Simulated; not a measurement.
Runs of the program on Br. Symmetry: Cmce, No. 64, orthorhombic system. Conventional cell: a = 6.726 Å, b = 4.645 Å, c = 8.702 Å, α = 90.00°, β = 90.00°, γ = 90.00°. Br (site symmetry m) has 1 Br at 2.29 Å as nearest neighbours.

| level | gap on the mesh (eV) | pressure (GPa) | largest force (eV/Å) |
| --- | --- | --- | --- |
| PBE | 1.91 | 1.8 | (a) |
| r2SCAN | 2.23 | 0.7 | 0.59 |
| PBEsol | (c) | 0.1 | (b) |
| LDA | 1.76 | -1.2 | 0.69 |

Alike in all rows: task band structure; potentials or basis all-electron LAPW, scalar-relativistic; no spin polarisation; cell as given; k mesh 7 × 7 × 3; cutoff (eV) 319; smearing fermi-dirac 0.05 eV; basis error allowed 0.002 eV/atom.

**Question.** Estimate the missing entries.

**Answer.** (a) 0.87; (b) 0.72; (c) 1.85.

A k mesh can miss the band edges, and the runs leave out spin-orbit coupling on Br.

Cost: 4 timed runs behind this (inputs of 4 atoms) needed 51 to 55 s of wall time each, on 2 threads of Arm Neoverse V2. The hosts were shared with other jobs. The program was a development build.
